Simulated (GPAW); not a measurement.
As:

```
CELL_PARAMETERS angstrom
2.70368 0.00000 0.00000
0.00000 2.70368 0.00000
0.00000 0.00000 2.70368
ATOMIC_POSITIONS crystal
As 0.50000 0.50000 0.50000
```

This isn't the form of As at room conditions, which is rhombohedral.

| Quantity | Value |
| --- | --- |
| Program | GPAW 26.7.0 |
| Task | relaxation of cell and atoms |
| Functional | PBEsol |
| Dispersion | D3 |
| Potentials or basis | PAW data sets generated in the run's folder for this functional |
| Cutoff | 600 eV |
| Basis | pw |
| k mesh | 10 × 10 × 10 |
| Occupations | fermi-dirac, width 0.05 eV |
| Spin | no spin polarisation |

At the start: pressure -2.7 GPa; volume 19.76 Å³/atom.

Q: Where does the relaxation end?

A: Over 3 steps the energy falls by 5.1 meV/atom and the volume is 19.16 Å³/atom (-3.1 %); space group Pm-3m (No. 221, to 0.05 Å).

The path:
```csv
step,energy change (eV),largest force (eV/Å),pressure (GPa),volume (Å³)
1,0.0000,0.0000,-2.72,19.76
2,-0.0037,0.0000,-1.49,19.48
3,-0.0051,0.0000,0.05,19.16
```

Final structure:
```
As
1.0
     2.67566    0.00000    0.00000
     0.00000    2.67566    0.00000
     0.00000    0.00000    2.67566
As
1
Cartesian
  1.3378 1.3378 1.3378
```

Caveat: the real-space grid changes only in steps as the cell moves; pairwise dispersion overbinds metals, which lowers pressure and volume.

Timing: the PBEsol+D3 cell relaxation behind this took 11 s of wall time on one thread of Arm Neoverse V2. The host was shared with other jobs.
